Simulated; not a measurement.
Input of a run:

input.yaml

```yaml
crystal:
  lattice:
    - [3.16, 0.0, 0.0]
    - [0.0, 3.16, 0.0]
    - [0.0, 0.0, 3.16]
  atoms:
    - { symbol: Sb, position: [0.0, 0.0, 0.0] }
hamiltonian:
  xc: pbesol
  pseudopotentials: { kind: paw }
kpoints:
  mp_grid: { grid: [8, 8, 8] }
scf:
  occupations: { method: fermi_dirac, width: 0.05 }
output:
  forces: true
  stress: true
  eigenvalues: true
relax:
  f_tol: 0.01
  max_steps: 40
  cell: { stress_tol: 0.05, p_target: 30.0 }
```

Potentials or basis: built-in PAW.

Run with:

```bash
$ dft run input.yaml --threads 2 --pin off --max-ram 5632MiB --backend cpu --events-out ev --progress --plain --runs-dir out
```

(1) Predict the relaxed volume.

(2) Predict the relaxed cell.

(3) Predict the band gap on the k mesh.

Answers

(1) 22.01 Å³/atom.

(2) a = 2.802 Å, b = 2.802 Å, c = 2.802 Å, α = 90.00°, β = 90.00°, γ = 90.00°.

(3) none (metal or under the smearing width).

Caveat: the volume moved by over 15 %; the PAW data sets come from PBE, with cores solved anew for the run's functional, which leaves a small shift of forces and pressure.

The PBEsol cell relaxation behind this took 3.2 s of wall time on 2 threads of Arm Neoverse V2, with a peak memory of 0.28 GiB. The host was shared, so the time is rough. The program was a development build.
